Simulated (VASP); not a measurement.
# Te2Pd: relaxation of cell and atoms with PBEsol+D3(BJ)

The system is Te2Pd.

```xyz
3
Lattice="4.0365 0.0000 0.0000 -2.0183 3.4957 0.0000 0.0000 0.0000 5.1262" Properties=species:S:1:pos:R:3 pbc="T T T"
Te    0.0000    2.3305    1.2815
Te    2.0183    1.1652    3.8446
Pd    0.0000    0.0000    0.0000
```

```json
{
 "Program": "VASP 6.6.1",
 "Task": "relaxation of cell and atoms",
 "Functional": "PBEsol",
 "Dispersion": "D3(BJ)",
 "Potentials or basis": "VASP PAW PBE potentials, release 64 (Te, Pd)",
 "Cutoff": "600 eV",
 "k mesh": "12 × 12 × 8",
 "Occupations": "gaussian, width 0.1 eV",
 "Spin": "no spin polarisation",
 "Further INCAR settings": "ALGO = Normal; EDIFF = 1e-07; IBRION = 2; EDIFFG = -0.004; NSW = 80; ISIF = 3"
}
```

```
Relaxed volume                         : 22.75 Å³/atom
Relaxed cell                           : a = 3.993 Å, b = 3.993 Å, c = 4.944 Å, α = 90.00°, β = 90.00°, γ = 120.00°
Space group after relaxing (to 0.05 Å) : P-3m1 (No. 164)
Energy gained by relaxing              : 38.9 meV/atom
Ionic steps                            : 13
Pressure after relaxing                : 0.0 GPa
Largest force after relaxing           : 0.004 eV/Å
Band gap on the k mesh                 : none (metal or under the smearing width)
Dispersion energy per atom             : -0.534 eV
```

Forces in eV/Å, atoms in the order of the input:
```
Te   0.000  0.000 -0.004
Te   0.000  0.000  0.004
Pd   0.000  0.000  0.000
```

The path:
```tsv
step	energy change (eV)	largest force (eV/Å)	pressure (GPa)	volume (Å³)
1	0.0000	0.7400	-1.05	72.33
2	-0.0566	0.6016	-0.35	70.69
3	-0.1046	0.1409	2.54	66.77
4	-0.1074	0.2625	1.78	67.59
5	-0.0898	0.3804	-3.07	69.94
6	-0.1163	0.0124	-0.14	68.43
7	-0.1163	0.0171	-0.10	68.41
8	-0.1166	0.0041	-0.01	68.29
9	-0.1166	0.0028	0.04	68.23
10	-0.1166	0.0112	-0.07	68.29
11	-0.1166	0.0071	-0.01	68.26
12	-0.1166	0.0074	-0.01	68.27
13	-0.1166	0.0037	0.00	68.26
```

Final structure:
```
CELL_PARAMETERS angstrom
3.99293 0.00000 0.00000
-1.99646 3.45798 0.00000
0.00000 0.00000 4.94376
ATOMIC_POSITIONS crystal
Te 0.33333 0.66667 0.27402
Te 0.66667 0.33333 0.72598
Pd 0.00000 0.00000 0.00000
```

Levels at points of the mesh, in eV from the Fermi level:
| k point | band 9 | band 10 | band 11 | band 12 | band 13 | band 14 |
| --- | --- | --- | --- | --- | --- | --- |
| (0.00, 0.00, 0.00) | -0.04 | -0.04 | 0.48 | 0.48 | 1.95 | 2.99 |
| (0.50, 0.00, 0.00) | -3.19 | -2.82 | -2.39 | -0.04 | 2.70 | 3.91 |
| (0.00, 0.00, 0.50) | -1.16 | -1.16 | -0.76 | 2.09 | 2.09 | 4.70 |
| (0.50, 0.00, 0.50) | -2.95 | -1.79 | -0.32 | -0.12 | 1.53 | 4.85 |

Wall time 11 min on 1 thread of AMD EPYC 9R14 (Zen 4) (shared host), peak memory 0.34 GiB.

Caveat: the PAW data sets were made with another functional, which shifts forces and pressure a little; pairwise dispersion overbinds metals, which lowers pressure and volume. The run has no spin-orbit coupling, so splittings on Te are missing.
